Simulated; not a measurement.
**SmBi: band structure with PBE**

Crystal: SmBi.

```
Bi Sm
1.0
     0.00000    3.18100    3.18100
     3.18100    0.00000    3.18100
     3.18100    3.18100    0.00000
Bi Sm
1 1
Direct
  0.50000 0.50000 0.50000
  0.00000 0.00000 0.00000
```

- Program: an electronic-structure code
- Task: band structure
- Functional: PBE
- Potentials or basis: built-in PAW
- Cutoff: 420 eV (not typed: the program's choice for these potentials)
- k mesh: 7 × 7 × 7
- Occupations: fermi-dirac, width 0.05 eV
- Spin: collinear spin, ferromagnetic start
- Starting moments: [0.0, 5.0] μB
- Path: [["G", "X", "W", "K", "G", "L", "U", "W", "L", "K"], ["U", "X"]]
- Points for each segment of the path: 14

```json
{
  "Pressure": "4.6 GPa",
  "Band gap on the k mesh": "none (metal or under the smearing width)",
  "Net moment": "5.42 μB per cell",
  "Absolute moment": "5.65 μB per cell",
  "Site moments": "Bi -0.09; Sm +5.47 μB"
}
```

Levels at the corners of the path, in eV from the Fermi level:
Spin up:
| point | band 17 | band 18 | band 19 | band 20 | band 21 | band 22 |
| --- | --- | --- | --- | --- | --- | --- |
| Γ | -0.15 | 1.91 | 1.92 | 1.93 | 1.93 | 1.95 |
| X | -0.04 | -0.03 | 0.33 | 0.63 | 0.73 | 3.69 |
| W | -0.33 | -0.03 | -0.01 | -0.01 | 3.24 | 3.25 |
| K | -0.12 | -0.04 | -0.03 | 0.05 | 1.94 | 4.07 |
| Γ | -0.15 | 1.91 | 1.92 | 1.93 | 1.93 | 1.95 |
| L | -0.41 | -0.07 | -0.01 | 0.01 | 3.75 | 3.76 |
| U | -0.30 | -0.04 | -0.01 | 0.16 | 1.93 | 4.07 |
| W | -0.33 | -0.03 | -0.01 | -0.01 | 3.24 | 3.25 |
| L | -0.41 | -0.07 | -0.01 | 0.01 | 3.75 | 3.76 |
| K | -0.12 | -0.04 | -0.03 | 0.05 | 1.94 | 4.07 |
| U | -0.30 | -0.04 | -0.01 | 0.16 | 1.93 | 4.07 |
| X | -0.04 | -0.03 | 0.33 | 0.63 | 0.73 | 3.69 |
Spin down:
```
point  band 10  band 11  band 12  band 13  band 14  band 15  band 16  band 17
    Γ   -10.53     1.02     1.02     1.04     2.43     2.43     2.43     3.17
    X    -9.86    -1.64     0.11     0.11     0.68     3.23     3.35     3.37
    W    -9.63    -1.40    -1.27    -1.27     2.91     2.99     3.31     3.35
    K    -9.65    -1.67    -1.49    -0.48     2.03     3.21     3.33     3.38
    Γ   -10.53     1.02     1.02     1.04     2.43     2.43     2.43     3.17
    L    -9.33    -3.23    -1.00    -1.00     2.88     3.28     3.39     3.41
    U    -9.65    -1.67    -1.49    -0.48     2.05     3.20     3.29     3.35
    W    -9.63    -1.40    -1.27    -1.27     2.91     2.99     3.31     3.35
    L    -9.33    -3.23    -1.00    -1.00     2.88     3.28     3.39     3.41
    K    -9.65    -1.67    -1.49    -0.48     2.03     3.21     3.33     3.38
    U    -9.65    -1.67    -1.49    -0.48     2.05     3.20     3.29     3.35
    X    -9.86    -1.64     0.11     0.11     0.68     3.23     3.35     3.37
```

Run time: 9.2 s on 2 threads of AMD EPYC 9R45 96-Core Processor (Zen 5) (shared host), peak memory 0.51 GiB.

Caveat: the magnetic or orbital state may not be the lowest; spin-orbit coupling is left out, which moves the levels of the heavy elements; without U or exact exchange the f levels are misplaced, which can close gaps and shift moments and volumes. The state reached can hang on the start; a lower one may exist.
